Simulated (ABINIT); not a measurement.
Write the native input for ABINIT 10.8.3 (patched build) that does the following.

```yaml
Task: band structure
Functional: r2SCAN
Potentials_or_basis: JTH PAW LDA v2.0 sp
Cutoff: 544 eV
k_mesh: 8 × 8 × 4
Occupations: fermi-dirac, width 0.05 eV
Spin: no spin polarisation
Fine-grid_cutoff: 1088.46 eV
```

Crystal: GaAs.

```
As Ga
1.0
     3.99359    0.00000    0.00000
    -1.99680    3.45855    0.00000
     0.00000    0.00000    6.58611
As Ga
2 2
Direct
  0.66667 0.33333 0.87402
  0.33333 0.66667 0.37402
  0.66667 0.33333 0.49998
  0.33333 0.66667 0.99998
```

Measurements of this composition are mostly on another form, of space group No. 216.

One way to write it, as run:

run.abi

```
# Datasets: ground state, then fixed potential
ndtset 2

# Pseudopotentials
pp_dirpath "./"
pseudos "As.LDA_PW-JTH_sp.xml, Ga.LDA_PW-JTH.xml"

# Structure
acell 3*1.0
rprim
     7.5467921916     0.0000000000     0.0000000000
    -3.7733960958     6.5357137549     0.0000000000
     0.0000000000     0.0000000000    12.4459425960
ntypat 2
znucl 33 31
natom 4
typat 1 1 2 2
xred
     0.6666666667     0.3333333333     0.8740159000
     0.3333333333     0.6666666667     0.3740159000
     0.6666666667     0.3333333333     0.4999841000
     0.3333333333     0.6666666667     0.9999841000

# Plane-wave basis
ecut 20.0
pawecutdg 40.0

# Exchange and correlation
ixc -497498
usekden 1
pawxcdev 0

# Bands and occupations
occopt 3
tsmear 0.00183747

# SCF cycle
nstep 100

# Output
iomode 3
prtwf 0
prteig 0
prtebands 0
enunit 1
prtden1 1
prtkden1 1

# Dataset 1
kptopt1 1
ngkpt1 8 8 4
nshiftk1 1
shiftk1 0.0 0.0 0.0
nband1 22
tolvrs1 1.0e-7

# Dataset 2: bands along G-M-K-G-A-L-H-A
iscf2 -2
getden2 1
getkden2 1
nband2 28
nbdbuf2 4
tolwfr2 1.0e-11
kptopt2 -7
ndivsm2 5
prteig2 1
prtvol2 -3
kptbounds2
     0.0000000000     0.0000000000     0.0000000000
     0.5000000000     0.0000000000     0.0000000000
     0.3333333333     0.3333333333     0.0000000000
     0.0000000000     0.0000000000     0.0000000000
     0.0000000000     0.0000000000     0.5000000000
     0.5000000000     0.0000000000     0.5000000000
     0.3333333333     0.3333333333     0.5000000000
     0.0000000000     0.0000000000     0.5000000000
```

Potentials or basis: JTH PAW LDA v2.0 sp.

The run is started by

```console
$ abinit run.abi > log 2>&1
```

It gave:

```
Pressure                                              : 0.1 GPa
Largest force                                         : 0.008 eV/Å
Band gap on the k mesh                                : 0.95 eV, direct
Band gap along the path                               : 0.95 eV, direct
Valence electrons inside the program's atomic spheres : As 2.76; Ga 11.05
```

Caveat: the PAW data sets were made with another functional, which shifts forces and pressure a little; this set keeps more shells in the core, which shifts pressures and gaps.

Run time: 4.9 min on 1 thread of Arm Neoverse V2, on a shared host, peak memory 0.21 GiB.
